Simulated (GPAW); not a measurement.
The system is Cu3Pt.

```xyz
4
Lattice="3.7100 0.0000 0.0000 0.0000 3.7100 0.0000 0.0000 0.0000 3.7100" Properties=species:S:1:pos:R:3 pbc="T T T"
Pt    0.0000    0.0000    0.0000
Cu    1.8550    1.8550    0.0000
Cu    1.8550    0.0000    1.8550
Cu    0.0000    1.8550    1.8550
```

- Program: GPAW 26.7.0
- Task: relaxation of cell and atoms
- Functional: PBEsol
- Dispersion: D3(BJ)
- Potentials or basis: PAW data sets generated in the run's folder for this functional
- Cutoff: 600 eV
- Basis: pw
- k mesh: 7 × 7 × 7
- Occupations: fermi-dirac, width 0.05 eV
- Spin: no spin polarisation

At the start: pressure -11.9 GPa; volume 12.77 Å³/atom.

Problem. How do energy, volume and symmetry change on relaxing?

Solution. Over 4 steps the energy falls by 30.4 meV/atom and the volume is 11.98 Å³/atom (-6.2 %); space group Pm-3m (No. 221, to 0.05 Å).

Step by step:
```tsv
step	energy change (eV)	largest force (eV/Å)	pressure (GPa)	volume (Å³)
1	0.0000	0.0000	-11.85	51.06
2	-0.0350	0.0000	-10.24	50.55
3	-0.1200	0.0000	1.32	47.61
4	-0.1215	0.0000	-0.11	47.92
```

Final structure:
```
Pt Cu
1.0
     3.63231    0.00000    0.00000
     0.00000    3.63231    0.00000
     0.00000    0.00000    3.63231
Pt Cu
1 3
Direct
  0.00000 0.00000 0.00000
  0.50000 0.50000 0.00000
  0.50000 0.00000 0.50000
  0.00000 0.50000 0.50000
```

Caveat: with these Cu and Au data sets, volumes or pressures lay over 1.5 % or 2 GPa off other programs in two to four cells of ten; the real-space grid changes only in steps as the cell moves; pairwise dispersion overbinds metals, which lowers pressure and volume.

The PBEsol+D3(BJ) cell relaxation behind this (4 atoms in its input) took 2.6 min (wall time) on one thread of AMD EPYC 7R43 (Zen 3). The host was shared with other jobs.
